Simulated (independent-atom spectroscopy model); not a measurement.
Simulated survey. Each area is atoms × Dirac-Hartree-Slater cross section × dipole angular factor (unpolarised light) × TPP-2M mean free path, with flat transmission and tabulated elemental binding energies, so there are no chemical shifts. The TPP-2M gap parameter is set to 0, which shortens the paths if the solid is an insulator. Listed are full shells bound by more than 14 eV, with kinetic energy above 150 eV and area above 1 % of the strongest (a doublet is listed only if both partners pass the cuts on binding and kinetic energy, and then whole if its stronger partner passes 1 %); Auger lines and the 2s levels of N, O and F are left out, and shallow levels are bands in real solids. Conditions: photon energy 1253.6 eV, 54.7° between source and analyser; density 13.81 g/cm³.

Question: Every element of the compound shows at least one peak. Which elements are present, and in what ratio?

```
binding energy (eV)  relative intensity
               27.1                 4.3
               28.5                 2.2
               31.4                81.6
               33.6                64.0
               36.8                 9.3
               45.3                 4.0
               50.6                 2.2
               75.6                 4.3
              178.8                27.7
              181.1                19.0
              243.5               100.0
              255.9                67.7
              329.8                25.8
              343.5                13.0
              423.6                44.3
              430.3                 9.4
              490.4                15.9
              594.1                13.1
```

In this model the signal per atom, relative to the largest, is 0.554 for the peak at 178.8, 1.00 for the peak at 243.5.

Answer: ZrW₂. Assignments: 27.1 Zr 4p3/2, 28.5 Zr 4p1/2, 31.4 W 4f7/2, 33.6 W 4f5/2, 36.8 W 5p3/2, 45.3 W 5p1/2, 50.6 Zr 4s, 75.6 W 5s, 178.8 Zr 3d5/2, 181.1 Zr 3d3/2, 243.5 W 4d5/2, 255.9 W 4d3/2, 329.8 Zr 3p3/2, 343.5 Zr 3p1/2, 423.6 W 4p3/2, 430.3 Zr 3s, 490.4 W 4p1/2, 594.1 W 4s. Intensity over signal per atom gives Zr 27.7/0.554 ≈ 50, W 100.0/1.00 ≈ 100, in the ratio 1 : 2.
